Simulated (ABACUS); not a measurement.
# MoPt2 (Immm) in ABACUS: equation of state

How stiff is MoPt2 in PBEsol, and what volume does it want? The cell is scaled to several volumes.

All numbers are computed with ABACUS 3.10.1; they aren't measurements. Logs are shortened: lines on timing, memory, paths and dates and some standing lists are left out, and cuts for length are marked.

## (1) The crystal as given

It takes space group Immm (No. 71, orthorhombic). Conventional cell: a = 2.748 Å, b = 3.915 Å, c = 8.238 Å, α = 90.00°, β = 90.00°, γ = 90.00°. Pt (site symmetry mm2) is surrounded by 3 Pt at 2.42 to 2.75 Å and 4 Mo at 2.68 Å. Mo (site symmetry mmm) is surrounded by 10 Pt at 2.68 to 2.91 Å and 2 Mo at 2.75 Å.

## (2) Equation of state, PBEsol, 13.89 Å³/atom (volume scaled by 0.94)

The input, INPUT:

```
INPUT_PARAMETERS
suffix              MoPt2
calculation         scf
basis_type          pw
pseudo_dir          ./
symmetry            1
dft_functional      pbesol
ecutwfc             84
pseudo_rcut         7
nspin               1
nbands              30
ks_solver           dav
smearing_method     fd
smearing_sigma      0.00367493
scf_thr             1e-08
scf_nmax            100
mixing_type         broyden
mixing_beta         0.7
cal_force           1
cal_stress          1
kpar                4
```

The input, STRU:

```
ATOMIC_SPECIES
Pt 195.0840 Pt.upf
Mo 95.9500 Mo.upf

LATTICE_CONSTANT
1.8897261246

LATTICE_VECTORS
-1.3459513134 1.9175398078 4.0349151818
1.3459513134 -1.9175398078 4.0349151818
1.3459513134 1.9175398078 -4.0349151818

ATOMIC_POSITIONS
Direct

Pt
0.0
2
0.3530000000 0.3530000000 0.0000000000 1 1 1
0.6470000000 0.6470000000 0.0000000000 1 1 1

Mo
0.0
1
0.0000000000 0.0000000000 0.0000000000 1 1 1
```

The input, KPT:

```
K_POINTS
0
Gamma
12 12 12 0 0 0
```

Potentials or basis: PseudoDojo NC SR 0.4.1 PBEsol standard, plane waves.

The run is started by

```bash
> OMP_NUM_THREADS=1 mpirun -np 4 abacus > log
```

running log:

```text
ABACUS v3.10.1

               Atomic-orbital Based Ab-initio Computation at UStc

 ------------------------------------------------------------------------------------

 READING GENERAL INFORMATION
                           global_out_dir = OUT.MoPt2/
                           global_in_card = INPUT
                               pseudo_dir = ./
                              orbital_dir =
                                    DSIZE = 4
                                    GSIZE = 1

 READING UNITCELL INFORMATION
                                    ntype = 2
                  lattice constant (Bohr) = 1.88973
              lattice constant (Angstrom) = 1

 READING ATOM TYPE 1
                               atom label = Pt
                      L=0, number of zeta = 1
                      L=1, number of zeta = 1
                      L=2, number of zeta = 1
             number of atom for this type = 2

 READING ATOM TYPE 2
                               atom label = Mo
                      L=0, number of zeta = 1
                      L=1, number of zeta = 1
                      L=2, number of zeta = 1
             number of atom for this type = 1

                        TOTAL ATOM NUMBER = 3
DIRECT COORDINATES
    atom                   x                   y                   z     mag                  vx                  vy                  vz
taud_Pt1            0.3530000000        0.3530000000        0.0000000000  0.0000        0.0000000000        0.0000000000        0.0000000000
taud_Pt2            0.6470000000        0.6470000000        0.0000000000  0.0000        0.0000000000        0.0000000000        0.0000000000
taud_Mo1            0.0000000000        0.0000000000        0.0000000000  0.0000        0.0000000000        0.0000000000        0.0000000000

                          Volume (Bohr^3) = 281.103
                             Volume (A^3) = 41.655

 Lattice vectors: (Cartesian coordinate: in unit of a_0)
             -1.34595            +1.91754            +4.03492
             +1.34595            -1.91754            +4.03492
             +1.34595            +1.91754            -4.03492
 Reciprocal vectors: (Cartesian coordinate: in unit of 2 pi/a_0)
                   +0           +0.260751           +0.123918
            +0.371484                  +0           +0.123918
            +0.371484           +0.260751                  +0
 The esolver type has been set to : ksdft_pw

                PAO radial cut off (Bohr) = 7

 Read in pseudopotential file is Pt.upf
                     pseudopotential type = NC
          exchange-correlation functional = PBESOL
                 nonlocal core correction = 1
                        valence electrons = 18
                                     lmax = 3
                           number of zeta = 4
                     number of projectors = 8
                           L of projector = 0
                           L of projector = 0
                           L of projector = 1
                           L of projector = 1
                           L of projector = 2
                           L of projector = 2
                           L of projector = 3
                           L of projector = 3
                PAO radial cut off (Bohr) = 7

 Read in pseudopotential file is Mo.upf
                     pseudopotential type = NC
          exchange-correlation functional = PBESOL
                 nonlocal core correction = 1
                        valence electrons = 14
                                     lmax = 2
                           number of zeta = 4
                     number of projectors = 6
                           L of projector = 0
                           L of projector = 0
                           L of projector = 1
                           L of projector = 1
                           L of projector = 2
                           L of projector = 2
     initial pseudo atomic orbital number = 30

 SETUP THE ELECTRONS NUMBER
            electron number of element Pt = 18
      total electron number of element Pt = 36
            electron number of element Mo = 14
      total electron number of element Mo = 14
            AUTOSET number of electrons:  = 50
                           occupied bands = 25
                                   NBANDS = 30
                                   NLOCAL = 27

%%%%%%%%%%%%%%%%%%%%%%%%%%%%%%%%%%%%%%%%%%%%%%%%%%%%%%%%%%%%%%%%%%%%%%%%%%%%%%%%%%%%%%%%%%%%%%%%%%%%%%%%%%
 Warning: the number of valence electrons in pseudopotential > 10 for Pt: [Xe] 4f14 5d9 6s1
 Warning: the number of valence electrons in pseudopotential > 6 for Mo: [Kr] 4d5 5s1
 Pseudopotentials with additional electrons can yield (more) accurate outcomes, but may be less efficient.
 If you're confident that your chosen pseudopotential is appropriate, you can safely ignore this warning.
%%%%%%%%%%%%%%%%%%%%%%%%%%%%%%%%%%%%%%%%%%%%%%%%%%%%%%%%%%%%%%%%%%%%%%%%%%%%%%%%%%%%%%%%%%%%%%%%%%%%%%%%%%

 SETUP THE PLANE WAVE BASIS
 energy cutoff for charge/potential (unit:Ry) = 336
            fft grid for charge/potential = [ 54, 54, 54 ]
                        fft grid division = [ 1, 1, 1 ]
        big fft grid for charge/potential = [ 54, 54, 54 ]
                                     nbxx = 157464
                                     nrxx = 157464

 SETUP PLANE WAVES FOR CHARGE/POTENTIAL
                    number of plane waves = 29279
                         number of sticks = 1801

 PARALLEL PW FOR CHARGE/POTENTIAL
     PROC   COLUMNS(POT)             PW
        1           1801          29279
 --------------- sum -------------------
        1           1801          29279
                            number of |g| = 4047
                                  max |g| = 30.3901
                                  min |g| = 0
[... 30 lines left out ...]
                                B/A RATIO = 1.42467
                                C/A RATIO = 2.99782
Original cell was already a primitive cell.
                        ROTATION MATRICES = 8
              PURE POINT GROUP OPERATIONS = 8
                   SPACE GROUP OPERATIONS = 8
                                       C2 = 3
                                       C3 = 0
                                       C4 = 0
                                       C6 = 0
                                       S1 = 3
                                       S3 = 0
                                       S4 = 0
                                       S6 = 0
                              POINT GROUP = D_2h
                                       C2 = 3
                                       C3 = 0
                                       C4 = 0
                                       C6 = 0
                                       S1 = 3
                                       S3 = 0
                                       S4 = 0
                                       S6 = 0
               POINT GROUP IN SPACE GROUP = D_2h

 SETUP K-POINTS
                                    nspin = 1
                   Input type of k points = Monkhorst-Pack(Gamma)
                                   nkstot = 1728
                       right hand lattice = 1
(for reciprocal lattice: )
                             BRAVAIS TYPE = 10
                     BRAVAIS LATTICE NAME = 10. Orthorhombic F (face-centered)
                                    ibrav = 10
                       right hand lattice = 1
(for k-lattice: )
                             BRAVAIS TYPE = 10
                     BRAVAIS LATTICE NAME = 10. Orthorhombic F (face-centered)
                                    ibrav = 10
                       right hand lattice = 1
                        ROTATION MATRICES = 8
                               nkstot_ibz = 280
K-POINTS REDUCTION ACCORDING TO SYMMETRY
     IBZ    DIRECT_X    DIRECT_Y    DIRECT_Z  WEIGHT  ibz2bz
       1  0.00000000  0.00000000  0.00000000  0.0006       0
       2  0.00000000 -0.08333333  0.08333333  0.0023       1
       3  0.00000000 -0.16666667  0.16666667  0.0023       2
       4  0.00000000 -0.25000000  0.25000000  0.0023       3
       5  0.00000000 -0.33333333  0.33333333  0.0023       4
       6  0.00000000 -0.41666667  0.41666667  0.0023       5
[... 22 lines left out ...]
      29 -0.16666667  0.25000000 -0.08333333  0.0046      33
      30 -0.16666667  0.16666667  0.00000000  0.0023      34
[... 250 further k points ...]

                               nkstot now = 280
[... K-POINTS DIRECT COORDINATES: 280 rows ...]

           k-point number in this process = 70
       minimum distributed K point number = 70
[... stars of the k points ...]

[... K-POINTS CARTESIAN COORDINATES: 70 rows ...]

[... K-POINTS DIRECT COORDINATES: 70 rows ...]

 SETUP PLANE WAVES FOR WAVE FUNCTIONS
     energy cutoff for wavefunc (unit:Ry) = 84
              fft grid for wave functions = [ 54, 54, 54 ]
                    number of plane waves = 5473
                         number of sticks = 587

 PARALLEL PW FOR WAVE FUNCTIONS
     PROC   COLUMNS(POT)             PW
        1            587           5473
 --------------- sum -------------------
        1            587           5473

 SETUP NONLOCAL PSEUDOPOTENTIALS IN PLANE WAVE BASIS
 Pt non-local projectors:
 projector 1 L=0
 projector 2 L=0
 projector 3 L=1
 projector 4 L=1
 projector 5 L=2
 projector 6 L=2
 projector 7 L=3
 projector 8 L=3
 Mo non-local projectors:
 projector 1 L=0
 projector 2 L=0
 projector 3 L=1
 projector 4 L=1
 projector 5 L=2
 projector 6 L=2
      TOTAL NUMBER OF NONLOCAL PROJECTORS = 82

 Init Non-Local PseudoPotential table :
 Init Non-Local-Pseudopotential done.

                                     npwx = 3676

 Make real space PAO into reciprocal space.
       max mesh points in Pseudopotential = 701
     dq(describe PAO in reciprocal space) = 0.01
                                    max q = 1104

 number of pseudo atomic orbitals for Pt is 4
WARNING: norm of atomic wavefunction # 3 of atomic type Pt is 0.999889, renormalized
WARNING: norm of atomic wavefunction # 4 of atomic type Pt is 0.997658, renormalized

 number of pseudo atomic orbitals for Mo is 4
WARNING: norm of atomic wavefunction # 3 of atomic type Mo is 0.999077, renormalized
WARNING: norm of atomic wavefunction # 4 of atomic type Mo is 0.989366, renormalized

 -------------------------------------------
 SELF-CONSISTENT
 -------------------------------------------
                                 init_chg = atomic

 PW ALGORITHM --------------- ION=   1  ELEC=   1--------------------------------

 Notice: Threshold on eigenvalues was too large.
 hsover_error=0.5 > DRHO=0.345601
 Origin diag ethr = 0.01
 New diag ethr = 0.000691201

 Density error is 0.346884525489
                          Error Threshold = 0.000691201381649
----------------------------------------------------------
     Energy           Rydberg                 eV
----------------------------------------------------------
 E_KohnSham     -662.6957902302      -9016.4387877431
 E_Harris       -671.0862707216      -9130.5971313839
 E_Fermi        1.9575562671         26.6339193880
----------------------------------------------------------
[... 87 lines left out ...]
 Density error is 5.42100117545e-10
                          Error Threshold = 2.07179655021e-11
----------------------------------------------------------
     Energy           Rydberg                 eV
----------------------------------------------------------
 E_KohnSham     -662.7966770541      -9017.8114234012
 E_KS(sigma->0) -662.7961639082      -9017.8044416935
 E_Harris       -662.7968431322      -9017.8136830102
 E_band         -14.7972287793       -201.3266260081
 E_one_elec     -108.8993286696      -1481.6513782809
 E_Hartree      92.0697338742        1252.6729940330
 E_xc           -115.4922090369      -1571.3521175088
 E_Ewald        -530.4738469301      -7217.4669582291
 E_entropy(-TS) -0.0010262917        -0.0139634155
 E_descf        0.0000000000         0.0000000000
 E_exx          0.0000000000         0.0000000000
 E_Fermi        1.8922676171         25.7456217334
----------------------------------------------------------

 charge density convergence is achieved
 final etot is -9017.8114234 eV
 EFERMI = 25.745621733 eV

 STATE ENERGY(eV) AND OCCUPATIONS    NSPIN == 1
 1/70 kpoint (Cartesian) = 0.0000 0.0000 0.0000 (3667 pws)
       1       -73.6616     0.00115741
       2       -73.6015     0.00115741
       3       -35.5721     0.00115741
       4       -28.2182     0.00115741
       5       -27.8220     0.00115741
       6       -27.7658     0.00115741
[... 182 lines left out ...]
      29        28.2313    1.18833e-24
      30        28.3880    5.17253e-26

[... levels at 64 further k points ...]

------------------------------------------------------------------------------------------
 TOTAL-FORCE (eV/Angstrom)
------------------------------------------------------------------------------------------
                       Pt1         0.0000000000         0.0000000000        -6.2687701457
                       Pt2         0.0000000000         0.0000000000         6.2687701457
                       Mo1         0.0000000000         0.0000000000         0.0000000000
------------------------------------------------------------------------------------------

----------------------------------------------------------------
 TOTAL-STRESS (KBAR)
----------------------------------------------------------------
       246.2413998329         0.0000000000        -0.0000000000
         0.0000000000       285.5915672974        -0.0000000000
        -0.0000000000        -0.0000000000       540.1054608249
----------------------------------------------------------------
 TOTAL-PRESSURE: 357.312809 KBAR

 --------------------------------------------
 !FINAL_ETOT_IS -9017.8114234012482484 eV
 --------------------------------------------
```

Run time: 6.4 min. Hardware: 4 MPI ranks of Intel Xeon Platinum 8259CL at 2.50GHz (Skylake/Cascade Lake), shared host; peak memory 0.96 GiB.

Results:

```
Free energy            : -9017.8114 eV
Pressure               : 35.7 GPa
Largest force          : 6.269 eV/Å
Band gap on the k mesh : none (metal or under the smearing width)
```

Caveat: forces of over 1 eV/Å show positions far from the minimum, so gaps and moduli don't describe the material at rest.

## (3) Equation of state, PBEsol, 14.18 Å³/atom (volume scaled by 0.96)

INPUT is that of step 2.

Changes to STRU since step 2:

```diff
@@ -8,5 +8,5 @@
 LATTICE_VECTORS
--1.3459513134 1.9175398078 4.0349151818
-1.3459513134 -1.9175398078 4.0349151818
-1.3459513134 1.9175398078 -4.0349151818
+-1.3554301561 1.9310440542 4.0633310137
+1.3554301561 -1.9310440542 4.0633310137
+1.3554301561 1.9310440542 -4.0633310137
```

KPT is that of step 2.

Potentials or basis: PseudoDojo NC SR 0.4.1 PBEsol standard, plane waves.

The run is started by

```bash
> OMP_NUM_THREADS=1 mpirun -np 4 abacus > log
```

It took 5.9 min on 4 MPI ranks of Intel Xeon Platinum 8259CL at 2.50GHz (Skylake/Cascade Lake), shared host; peak memory 0.96 GiB.

It converged, with:

| Property | Result |
| --- | --- |
| Free energy | -9017.9835 eV |
| Pressure | 26.6 GPa |
| Largest force | 5.784 eV/Å |
| Band gap on the k mesh | none (metal or under the smearing width) |

Caveat: forces of over 1 eV/Å show positions far from the minimum, so gaps and moduli don't describe the material at rest.

## (4) Equation of state, PBEsol, 14.48 Å³/atom (volume scaled by 0.98)

INPUT is that of step 3.

Changes to STRU since step 3:

```diff
@@ -8,5 +8,5 @@
 LATTICE_VECTORS
--1.3554301561 1.9310440542 4.0633310137
-1.3554301561 -1.9310440542 4.0633310137
-1.3554301561 1.9310440542 -4.0633310137
+-1.3647782456 1.9443620203 4.0913548717
+1.3647782456 -1.9443620203 4.0913548717
+1.3647782456 1.9443620203 -4.0913548717
```

KPT is that of step 3.

The run is started by

```bash
> OMP_NUM_THREADS=1 mpirun -np 4 abacus > log
```

Wall time 6 min (4 MPI ranks of Intel Xeon Platinum 8259CL at 2.50GHz (Skylake/Cascade Lake), shared host); peak memory 1 GiB.

The run converged. Its results:

```
Free energy            : -9018.1079 eV
Pressure               : 18.4 GPa
Largest force          : 5.342 eV/Å
Band gap on the k mesh : none (metal or under the smearing width)
```

Caveat: forces of over 1 eV/Å show positions far from the minimum, so gaps and moduli don't describe the material at rest.

## (5) Equation of state, PBEsol, 14.77 Å³/atom

INPUT is that of step 4.

Changes to STRU since step 4:

```diff
@@ -8,5 +8,5 @@
 LATTICE_VECTORS
--1.3647782456 1.9443620203 4.0913548717
-1.3647782456 -1.9443620203 4.0913548717
-1.3647782456 1.9443620203 -4.0913548717
+-1.3740000000 1.9575000000 4.1190000000
+1.3740000000 -1.9575000000 4.1190000000
+1.3740000000 1.9575000000 -4.1190000000
```

KPT is that of step 4.

The run is started by

```bash
> OMP_NUM_THREADS=1 mpirun -np 4 abacus > log
```

It took 5.9 min on 4 MPI ranks of Intel Xeon Platinum 8259CL at 2.50GHz (Skylake/Cascade Lake), shared host; peak memory 1 GiB.

The run converged. Its results:

```
Free energy            : -9018.1896 eV
Pressure               : 11.1 GPa
Largest force          : 4.929 eV/Å
Band gap on the k mesh : none (metal or under the smearing width)
```

Caveat: forces of over 1 eV/Å show positions far from the minimum, so gaps and moduli don't describe the material at rest.

## (6) Equation of state, PBEsol, 15.07 Å³/atom (volume scaled by 1.02)

INPUT is that of step 5.

Changes to STRU since step 5:

```diff
@@ -8,5 +8,5 @@
 LATTICE_VECTORS
--1.3740000000 1.9575000000 4.1190000000
-1.3740000000 -1.9575000000 4.1190000000
-1.3740000000 1.9575000000 -4.1190000000
+-1.3830996029 1.9704639540 4.1462789407
+1.3830996029 -1.9704639540 4.1462789407
+1.3830996029 1.9704639540 -4.1462789407
```

KPT is that of step 5.

Potentials or basis: PseudoDojo NC SR 0.4.1 PBEsol standard, plane waves.

The run is started by

```bash
> OMP_NUM_THREADS=1 mpirun -np 4 abacus > log
```

Wall time 6.7 min (4 MPI ranks of Intel Xeon Platinum 8259CL at 2.50GHz (Skylake/Cascade Lake), shared host); peak memory 1 GiB.

It converged, with:

```
Free energy            : -9018.2333 eV
Pressure               : 4.7 GPa
Largest force          : 4.544 eV/Å
Band gap on the k mesh : none (metal or under the smearing width)
```

Caveat: forces of over 1 eV/Å show positions far from the minimum, so gaps and moduli don't describe the material at rest.

## (7) Equation of state, PBEsol

Potentials or basis: PseudoDojo NC SR 0.4.1 PBEsol standard, plane waves.

This step only gathers the single runs of the series.

What came out:

```
Equilibrium volume                        : 15.30 Å³/atom (rough: see the caveat)
Bulk modulus at fixed shape and positions : 290 GPa (rough)
```

Energy against volume, from the lowest point:
```tsv
volume (Å³/atom)	energy (meV/atom)
13.885	140.61
14.180	83.24
14.476	41.79
14.771	14.56
15.067	0.00
```

Caveat: the minimum lies near or beyond the end of the volumes run; the cell was scaled at fixed shape and fractional positions, which overstates the stiffness of a crystal with free parameters, most of all of layers and chains. The run has no spin-orbit coupling, so splittings on Pt are missing.
